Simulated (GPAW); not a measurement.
# ZrC (Fm-3m) in GPAW: notebook

One crystal, ZrC, is run at these levels: LDA, PBEsol, RPBE; tasks: relaxation of cell and atoms.

All numbers are computed with GPAW 26.7.0; they aren't measurements. Logs are shortened: lines on timing, memory, paths and dates and some standing lists are left out, and cuts for length are marked. The log counts tension as positive stress, the text compression.

## 1. Starting point

The structure is cubic, space group Fm-3m (No. 225). The conventional cell has a = 4.730 Å, b = 4.730 Å, c = 4.730 Å, α = 90.00°, β = 90.00°, γ = 90.00°. Zr (site symmetry m-3m) is surrounded by 6 C at 2.37 Å. C (site symmetry m-3m) is surrounded by 6 Zr at 2.37 Å.

## 2. Relaxation of cell and atoms, LDA

Contents of run.py:

```python
from ase.filters import FrechetCellFilter
from ase.io import read, write
from ase.optimize import LBFGS
from gpaw import GPAW, PW

atoms = read('POSCAR')

calc = GPAW(mode=PW(800),
            xc='LDA',
            kpts={'size': (10, 10, 10), 'gamma': True},
            occupations={'name': 'fermi-dirac', 'width': 0.05},
            nbands=18,
            convergence={'density': 1e-05, 'forces': 0.0001},
            maxiter=150,
            txt='gpaw.txt')
atoms.calc = calc
opt = LBFGS(FrechetCellFilter(atoms), trajectory='relax.traj', logfile='-')
done = opt.run(fmax=0.05, steps=40)
calc.write('gs.gpw')
write('result.traj', atoms)
print('Converged:', done)
print('Cell:', atoms.cell.cellpar().round(4))
print('Volume:', round(atoms.get_volume(), 4))
print(atoms.get_scaled_positions().round(5))
```

Contents of POSCAR:

```
ZrC
1.0
    0.0000000000      2.3650000000      2.3650000000
    2.3650000000      0.0000000000      2.3650000000
    2.3650000000      2.3650000000      0.0000000000
Zr C
1 1
Direct
    0.5000000000      0.5000000000      0.5000000000
    0.0000000000      0.0000000000      0.0000000000
```

Potentials or basis: the program's PAW data sets (release 1.2.1) made for this functional, pw.

Launch:

```sh
$ OMP_NUM_THREADS=1 python run.py
```

gpaw.txt:

```text
__  _  _
 | _ |_)|_||  |
 |__||  | ||/\| - 26.7.0

Input parameters:
  mode=PW(ecut=800.0),
  convergence={'density': 1e-05, 'forces': 0.0001},
  kpts=MonkhorstPack(size=(10, 10, 10), gamma=True),
  maxiter=150,
  nbands=18,
  occupations=Occupations(name='fermi-dirac', width=0.05),
  xc=XC(name='LDA')

Diagonalizing LCAO Hamiltonian
Converting LCAO to pw mode

               Zr

       C

Atoms  # Å, Bohr magnetons
|   | symbol |        x |        y |        z |    initial magnetic moments |
|---|--------|----------|----------|----------|-----------------------------|
| 0 |     Zr | 2.365000 | 2.365000 | 2.365000 | ( 0.0000,  0.0000,  0.0000) |
| 1 |      C | 0.000000 | 0.000000 | 0.000000 | ( 0.0000,  0.0000,  0.0000) |

Unit cell  # Å
| periodic |        x |        y |        z |  lengths |    angles |
|----------|----------|----------|----------|----------|-----------|
|      yes | 0.000000 | 2.365000 | 2.365000 | 3.344615 | 60.000000 |
|      yes | 2.365000 | 0.000000 | 2.365000 | 3.344615 | 60.000000 |
|      yes | 2.365000 | 2.365000 | 0.000000 | 3.344615 | 60.000000 |

Number of symmetries: 48
Symmetry operations  # r_c * U_cc + t_c -> r_c
|    | kind |            matrix            |
|----|------|------------------------------|
|  0 |  σ   |  1, 0, 0,  1, 0,-1,  1,-1, 0 |
|  1 |  C2  |  1, 0, 0,  1,-1, 0,  1, 0,-1 |
|  2 |  E   |  1, 0, 0,  0, 1, 0,  0, 0, 1 |
|  3 |  σ   |  1, 0, 0,  0, 0, 1,  0, 1, 0 |
|  4 |  C4  |  1, 0,-1,  1, 0, 0,  1,-1, 0 |
|  5 |  S6  |  1, 0,-1,  1,-1, 0,  1, 0, 0 |
|  6 |  σ   |  1, 0,-1,  0, 1,-1,  0, 0,-1 |
|  7 |  C3  |  1, 0,-1,  0, 0,-1,  0, 1,-1 |
|  8 |  S6  |  1,-1, 0,  1, 0, 0,  1, 0,-1 |
|  9 |  C4  |  1,-1, 0,  1, 0,-1,  1, 0, 0 |
| 10 |  C3  |  1,-1, 0,  0,-1, 1,  0,-1, 0 |
| 11 |  σ   |  1,-1, 0,  0,-1, 0,  0,-1, 1 |
| 12 |  σ   |  0, 1, 0,  1, 0, 0,  0, 0, 1 |
| 13 |  C4  |  0, 1, 0,  0, 1,-1, -1, 1, 0 |
| 14 |  C3  |  0, 1, 0,  0, 0, 1,  1, 0, 0 |
| 15 |  S6  |  0, 1, 0, -1, 1, 0,  0, 1,-1 |
| 16 |  C2  |  0, 1,-1,  1, 0,-1,  0, 0,-1 |
| 17 |  σ   |  0, 1,-1,  0, 1, 0, -1, 1, 0 |
| 18 |  S4  |  0, 1,-1,  0, 0,-1,  1, 0,-1 |
| 19 |  C4  |  0, 1,-1, -1, 1, 0,  0, 1, 0 |
| 20 |  C3  |  0, 0, 1,  1, 0, 0,  0, 1, 0 |
| 21 |  σ   |  0, 0, 1,  0, 1, 0,  1, 0, 0 |
| 22 |  S6  |  0, 0, 1,  0,-1, 1, -1, 0, 1 |
| 23 |  C4  |  0, 0, 1, -1, 0, 1,  0,-1, 1 |
| 24 |  S4  |  0, 0,-1,  1, 0,-1,  0, 1,-1 |
| 25 |  C3  |  0, 0,-1,  0, 1,-1,  1, 0,-1 |
| 26 |  C2  |  0, 0,-1,  0,-1, 0, -1, 0, 0 |
| 27 |  S6  |  0, 0,-1, -1, 0, 0,  0,-1, 0 |
| 28 |  S4  |  0,-1, 1,  1,-1, 0,  0,-1, 0 |
| 29 |  C4  |  0,-1, 1,  0, 0, 1, -1, 0, 1 |
| 30 |  C2  |  0,-1, 1,  0,-1, 0,  1,-1, 0 |
| 31 |  σ   |  0,-1, 1, -1, 0, 1,  0, 0, 1 |
| 32 |  C3  |  0,-1, 0,  1,-1, 0,  0,-1, 1 |
| 33 |  S6  |  0,-1, 0,  0, 0,-1, -1, 0, 0 |
[... 179 lines left out ...]
Fermi level: 9.962
Eigenvalues  # (at kpt = [0.000, 0.000, 0.000])
| band index |      eig [eV] | occ [0-2] |
|------------|---------------|-----------|
|          0 |       -38.069 |     2.000 |
|          1 |       -15.845 |     2.000 |
|          2 |       -15.845 |     2.000 |
|          3 |       -15.845 |     2.000 |
|          4 |        -1.153 |     2.000 |
|          5 |        10.890 |     0.000 |
|          6 |        10.890 |     0.000 |
|          7 |        10.890 |     0.000 |
|          8 |        10.990 |     0.000 |
|          9 |        10.990 |     0.000 |
|         10 |        10.990 |     0.000 |
|         11 |        12.700 |     0.000 |
|         12 |        12.700 |     0.000 |
|        ... |               |           |
|         17 |        32.124 |     0.000 |

No gap
No difference between direct/indirect transitions

Stress tensor  # eV/Ang^3
|        x |         y |         z |
|----------|-----------|-----------|
| 0.085415 |  0.000000 |  0.000000 |
| 0.000000 |  0.085415 | -0.000000 |
| 0.000000 | -0.000000 |  0.085415 |

Forces  # eV/Ang
|       x |        y |        z |
|---------|----------|----------|
| 0.00000 | -0.00000 | -0.00000 |  # Zr   0
| 0.00000 |  0.00000 |  0.00000 |  # C    1

Interpolating wave functions to new cell

               Zr

       C

Atoms  # Å, Bohr magnetons
|   | symbol |         x |        y |        z |    initial magnetic moments |
|---|--------|-----------|----------|----------|-----------------------------|
| 0 |     Zr |  2.345990 | 2.345990 | 2.345990 | ( 0.0000,  0.0000,  0.0000) |
| 1 |      C | -0.000000 | 0.000000 | 0.000000 | ( 0.0000,  0.0000,  0.0000) |

Unit cell  # Å
| periodic |         x |        y |        z |  lengths |    angles |
|----------|-----------|----------|----------|----------|-----------|
|      yes | -0.000000 | 2.345990 | 2.345990 | 3.317731 | 60.000000 |
|      yes |  2.345990 | 0.000000 | 2.345990 | 3.317731 | 60.000000 |
|      yes |  2.345990 | 2.345990 | 0.000000 | 3.317731 | 60.000000 |

Number of symmetries: 48
Symmetry operations  # r_c * U_cc + t_c -> r_c
|    | kind |            matrix            |
|----|------|------------------------------|
|  0 |  σ   |  1, 0, 0,  1, 0,-1,  1,-1, 0 |
|  1 |  C2  |  1, 0, 0,  1,-1, 0,  1, 0,-1 |
|  2 |  E   |  1, 0, 0,  0, 1, 0,  0, 0, 1 |
|  3 |  σ   |  1, 0, 0,  0, 0, 1,  0, 1, 0 |
|  4 |  C4  |  1, 0,-1,  1, 0, 0,  1,-1, 0 |
|  5 |  S6  |  1, 0,-1,  1,-1, 0,  1, 0, 0 |
|  6 |  σ   |  1, 0,-1,  0, 1,-1,  0, 0,-1 |
|  7 |  C3  |  1, 0,-1,  0, 0,-1,  0, 1,-1 |
|  8 |  S6  |  1,-1, 0,  1, 0, 0,  1, 0,-1 |
|  9 |  C4  |  1,-1, 0,  1, 0,-1,  1, 0, 0 |
| 10 |  C3  |  1,-1, 0,  0,-1, 1,  0,-1, 0 |
| 11 |  σ   |  1,-1, 0,  0,-1, 0,  0,-1, 1 |
| 12 |  σ   |  0, 1, 0,  1, 0, 0,  0, 0, 1 |
| 13 |  C4  |  0, 1, 0,  0, 1,-1, -1, 1, 0 |
| 14 |  C3  |  0, 1, 0,  0, 0, 1,  1, 0, 0 |
| 15 |  S6  |  0, 1, 0, -1, 1, 0,  0, 1,-1 |
| 16 |  C2  |  0, 1,-1,  1, 0,-1,  0, 0,-1 |
| 17 |  σ   |  0, 1,-1,  0, 1, 0, -1, 1, 0 |
| 18 |  S4  |  0, 1,-1,  0, 0,-1,  1, 0,-1 |
| 19 |  C4  |  0, 1,-1, -1, 1, 0,  0, 1, 0 |
| 20 |  C3  |  0, 0, 1,  1, 0, 0,  0, 1, 0 |
| 21 |  σ   |  0, 0, 1,  0, 1, 0,  1, 0, 0 |
| 22 |  S6  |  0, 0, 1,  0,-1, 1, -1, 0, 1 |
| 23 |  C4  |  0, 0, 1, -1, 0, 1,  0,-1, 1 |
| 24 |  S4  |  0, 0,-1,  1, 0,-1,  0, 1,-1 |
| 25 |  C3  |  0, 0,-1,  0, 1,-1,  1, 0,-1 |
| 26 |  C2  |  0, 0,-1,  0,-1, 0, -1, 0, 0 |
| 27 |  S6  |  0, 0,-1, -1, 0, 0,  0,-1, 0 |
| 28 |  S4  |  0,-1, 1,  1,-1, 0,  0,-1, 0 |
| 29 |  C4  |  0,-1, 1,  0, 0, 1, -1, 0, 1 |
| 30 |  C2  |  0,-1, 1,  0,-1, 0,  1,-1, 0 |
| 31 |  σ   |  0,-1, 1, -1, 0, 1,  0, 0, 1 |
| 32 |  C3  |  0,-1, 0,  1,-1, 0,  0,-1, 1 |
| 33 |  S6  |  0,-1, 0,  0, 0,-1, -1, 0, 0 |
[... 179 lines left out ...]
Fermi level: 10.261
Eigenvalues  # (at kpt = [0.000, 0.000, 0.000])
| band index |      eig [eV] | occ [0-2] |
|------------|---------------|-----------|
|          0 |       -37.677 |     2.000 |
|          1 |       -15.438 |     2.000 |
|          2 |       -15.438 |     2.000 |
|          3 |       -15.438 |     2.000 |
|          4 |        -0.939 |     2.000 |
|          5 |        11.194 |     0.000 |
|          6 |        11.194 |     0.000 |
|          7 |        11.194 |     0.000 |
|          8 |        11.298 |     0.000 |
|          9 |        11.298 |     0.000 |
|         10 |        11.298 |     0.000 |
|         11 |        13.070 |     0.000 |
|         12 |        13.070 |     0.000 |
|        ... |               |           |
|         17 |        32.858 |     0.000 |

No gap
No difference between direct/indirect transitions

Stress tensor  # eV/Ang^3
|        x |        y |        z |
|----------|----------|----------|
| 0.055092 | 0.000000 | 0.000000 |
| 0.000000 | 0.055092 | 0.000000 |
| 0.000000 | 0.000000 | 0.055092 |

Forces  # eV/Ang
|       x |        y |        z |
|---------|----------|----------|
| 0.00000 |  0.00000 | -0.00000 |  # Zr   0
| 0.00000 | -0.00000 | -0.00000 |  # C    1

Interpolating wave functions to new cell

               Zr

       C

Atoms  # Å, Bohr magnetons
|   | symbol |        x |         y |         z |    initial magnetic moments |
|---|--------|----------|-----------|-----------|-----------------------------|
| 0 |     Zr | 2.314033 |  2.314033 |  2.314033 | ( 0.0000,  0.0000,  0.0000) |
| 1 |      C | 0.000000 | -0.000000 | -0.000000 | ( 0.0000,  0.0000,  0.0000) |

Unit cell  # Å
| periodic |         x |         y |         z |  lengths |    angles |
|----------|-----------|-----------|-----------|----------|-----------|
|      yes | -0.000000 |  2.314033 |  2.314033 | 3.272537 | 60.000000 |
|      yes |  2.314033 | -0.000000 |  2.314033 | 3.272537 | 60.000000 |
|      yes |  2.314033 |  2.314033 | -0.000000 | 3.272537 | 60.000000 |

Number of symmetries: 48
Symmetry operations  # r_c * U_cc + t_c -> r_c
|    | kind |            matrix            |
|----|------|------------------------------|
|  0 |  σ   |  1, 0, 0,  1, 0,-1,  1,-1, 0 |
|  1 |  C2  |  1, 0, 0,  1,-1, 0,  1, 0,-1 |
|  2 |  E   |  1, 0, 0,  0, 1, 0,  0, 0, 1 |
|  3 |  σ   |  1, 0, 0,  0, 0, 1,  0, 1, 0 |
|  4 |  C4  |  1, 0,-1,  1, 0, 0,  1,-1, 0 |
|  5 |  S6  |  1, 0,-1,  1,-1, 0,  1, 0, 0 |
|  6 |  σ   |  1, 0,-1,  0, 1,-1,  0, 0,-1 |
|  7 |  C3  |  1, 0,-1,  0, 0,-1,  0, 1,-1 |
|  8 |  S6  |  1,-1, 0,  1, 0, 0,  1, 0,-1 |
|  9 |  C4  |  1,-1, 0,  1, 0,-1,  1, 0, 0 |
| 10 |  C3  |  1,-1, 0,  0,-1, 1,  0,-1, 0 |
| 11 |  σ   |  1,-1, 0,  0,-1, 0,  0,-1, 1 |
| 12 |  σ   |  0, 1, 0,  1, 0, 0,  0, 0, 1 |
| 13 |  C4  |  0, 1, 0,  0, 1,-1, -1, 1, 0 |
| 14 |  C3  |  0, 1, 0,  0, 0, 1,  1, 0, 0 |
| 15 |  S6  |  0, 1, 0, -1, 1, 0,  0, 1,-1 |
| 16 |  C2  |  0, 1,-1,  1, 0,-1,  0, 0,-1 |
| 17 |  σ   |  0, 1,-1,  0, 1, 0, -1, 1, 0 |
| 18 |  S4  |  0, 1,-1,  0, 0,-1,  1, 0,-1 |
| 19 |  C4  |  0, 1,-1, -1, 1, 0,  0, 1, 0 |
| 20 |  C3  |  0, 0, 1,  1, 0, 0,  0, 1, 0 |
| 21 |  σ   |  0, 0, 1,  0, 1, 0,  1, 0, 0 |
| 22 |  S6  |  0, 0, 1,  0,-1, 1, -1, 0, 1 |
| 23 |  C4  |  0, 0, 1, -1, 0, 1,  0,-1, 1 |
| 24 |  S4  |  0, 0,-1,  1, 0,-1,  0, 1,-1 |
| 25 |  C3  |  0, 0,-1,  0, 1,-1,  1, 0,-1 |
| 26 |  C2  |  0, 0,-1,  0,-1, 0, -1, 0, 0 |
| 27 |  S6  |  0, 0,-1, -1, 0, 0,  0,-1, 0 |
| 28 |  S4  |  0,-1, 1,  1,-1, 0,  0,-1, 0 |
| 29 |  C4  |  0,-1, 1,  0, 0, 1, -1, 0, 1 |
| 30 |  C2  |  0,-1, 1,  0,-1, 0,  1,-1, 0 |
| 31 |  σ   |  0,-1, 1, -1, 0, 1,  0, 0, 1 |
| 32 |  C3  |  0,-1, 0,  1,-1, 0,  0,-1, 1 |
| 33 |  S6  |  0,-1, 0,  0, 0,-1, -1, 0, 0 |
[... 179 lines left out ...]
Fermi level: 10.786
Eigenvalues  # (at kpt = [0.000, 0.000, 0.000])
| band index |      eig [eV] | occ [0-2] |
|------------|---------------|-----------|
|          0 |       -37.003 |     2.000 |
|          1 |       -14.733 |     2.000 |
|          2 |       -14.733 |     2.000 |
|          3 |       -14.733 |     2.000 |
|          4 |        -0.559 |     2.000 |
|          5 |        11.724 |     0.000 |
|          6 |        11.724 |     0.000 |
|          7 |        11.724 |     0.000 |
|          8 |        11.832 |     0.000 |
|          9 |        11.832 |     0.000 |
|         10 |        11.832 |     0.000 |
|         11 |        13.711 |     0.000 |
|         12 |        13.711 |     0.000 |
|        ... |               |           |
|         17 |        34.139 |     0.000 |

No gap
No difference between direct/indirect transitions

Stress tensor  # eV/Ang^3
|         x |         y |         z |
|-----------|-----------|-----------|
| -0.004034 | -0.000000 | -0.000000 |
| -0.000000 | -0.004034 |  0.000000 |
| -0.000000 |  0.000000 | -0.004034 |

Forces  # eV/Ang
|        x |       y |        z |
|----------|---------|----------|
|  0.00000 | 0.00000 | -0.00000 |  # Zr   0
| -0.00000 | 0.00000 |  0.00000 |  # C    1

# Writing to gs.gpw (mode='')
```

Wall time 48 s (1 thread of AMD EPYC 7R13 (Zen 3), shared host); peak memory 0.21 GiB.

What came out:

| Item | Value |
| --- | --- |
| Free energy | -20.2672 eV |
| Relaxed volume | 12.39 Å³/atom |
| Relaxed cell | a = 3.273 Å, b = 3.273 Å, c = 3.273 Å, α = 60.00°, β = 60.00°, γ = 60.00° |
| Space group after relaxing (to 0.05 Å) | Fm-3m (No. 225) |
| Energy gained by relaxing | 35.1 meV/atom |
| Ionic steps | 3 |
| Pressure after relaxing | 0.6 GPa |
| Band gap on the k mesh | none (metal or under the smearing width) |

The path:
| step | energy change (eV) | largest force (eV/Å) | pressure (GPa) | volume (Å³) |
| --- | --- | --- | --- | --- |
| 1 | 0.0000 | 0.0000 | -13.69 | 26.46 |
| 2 | -0.0439 | 0.0000 | -8.83 | 25.82 |
| 3 | -0.0703 | 0.0000 | 0.65 | 24.78 |

Final structure:
```xyz
2
Lattice="0.0000 2.3140 2.3140 2.3140 0.0000 2.3140 2.3140 2.3140 0.0000" Properties=species:S:1:pos:R:3 pbc="T T T"
Zr    2.3140    2.3140    2.3140
C     0.0000    0.0000    0.0000
```

Caveat: the real-space grid changes only in steps as the cell moves.

[end of part 1 of 2]
